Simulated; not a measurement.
VClO:

```
CELL_PARAMETERS angstrom
3.30000 0.00000 0.00000
0.00000 3.78000 0.00000
0.00000 0.00000 7.91000
ATOMIC_POSITIONS crystal
V 0.50000 0.00000 0.88520
V 0.00000 0.50000 0.11480
Cl 0.00000 0.00000 0.67210
Cl 0.50000 0.50000 0.32790
O 0.00000 0.00000 0.04580
O 0.50000 0.50000 0.95420
```

Base run:

* Program: an electronic-structure code
* Functional: LDA
* Potentials or basis: all-electron LAPW, scalar-relativistic
* Cutoff: 378 eV (chosen from the basis error)
* Basis error allowed: 0.002 eV/atom
* k mesh: 8 × 7 × 4
* Occupations: fermi-dirac, width 0.05 eV
* Spin: collinear spin, ferromagnetic start
* Starting moments: [2.0, 2.0, 0.0, 0.0, 0.0, 0.0] μB

Its results: pressure -6.7 GPa; net moment 4.00 μB per cell; site moments V +1.69; Cl -0.00; O -0.01 μB; largest force 0.510 eV/Å.

Question: The run is repeated on the same cell with these changes: functional from LDA to PBEsol. What comes out?

Answer: Pressure -2.8 GPa; net moment 4.00 μB per cell; site moments V +1.71; Cl -0.01; O -0.02 μB; largest force 0.287 eV/Å.

PBEsol binds less tightly than LDA, so the same cell stands under more pressure.

Wall time of the runs with 6 atoms in the input: LDA band structure, 88 s; PBEsol band structure, 98 s. They ran on 4 threads of Arm Neoverse V2. Each time covers all that its run computed. The hosts were shared, and the program was a development build.
